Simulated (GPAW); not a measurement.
Crystal: Cu3Pt.

```xyz
4
Lattice="3.7100 0.0000 0.0000 0.0000 3.7100 0.0000 0.0000 0.0000 3.7100" Properties=species:S:1:pos:R:3 pbc="T T T"
Pt    0.0000    0.0000    0.0000
Cu    1.8550    1.8550    0.0000
Cu    1.8550    0.0000    1.8550
Cu    0.0000    1.8550    1.8550
```

```yaml
Program: GPAW 26.7.0
Task: single point
Functional: PBE
Potentials_or_basis: GPAW PAW data sets (gpaw-data 1.2.1)
Cutoff: 600 eV
Basis: pw
k_mesh: 7 × 7 × 7
Occupations: fermi-dirac, width 0.05 eV
Spin: no spin polarisation
```

On this cell: pressure 3.8 GPa; largest force zero by symmetry; band gap on the k mesh none (metal or under the smearing width).

The same run follows on a disturbed copy (atoms moved at random, drawn with an rms of 0.05 Å):

```
Pt Cu
1.0
     3.71000    0.00000    0.00000
     0.00000    3.71000    0.00000
     0.00000    0.00000    3.71000
Pt Cu
1 3
Direct
  0.00871 0.99377 0.99237
  0.50309 0.50431 0.00551
  0.48735 0.00597 0.50376
  0.01087 0.50493 0.52404
```

Problem. What does the disturbed cell give?

Solution. The energy (extrapolated to zero smearing) moves by +22.4 meV/atom; pressure 4.9 GPa; largest force 1.200 eV/Å; band gap on the k mesh none (metal or under the smearing width).

Forces on the atoms (eV/Å):
```
Pt  -0.587  0.475  0.933
Cu   0.225 -0.210  0.178
Cu   0.668 -0.014 -0.271
Cu  -0.305 -0.251 -0.840
```

Stress tensor (GPa, compression positive):
```
 4.59 -0.07 -0.34
-0.07  5.20  0.53
-0.34  0.53  4.99
```

Caveats: with these Cu and Au data sets, volumes or pressures lay over 1.5 % or 2 GPa off other programs in two to four cells of ten.

Run times: of two timed runs behind this (PBE single point; inputs of 4 atoms), the shorter took 60 s of wall time and the longer 8.8 min, on one thread of Intel Xeon at 2.7 GHz. The hosts were shared with other jobs, which can slow a run.
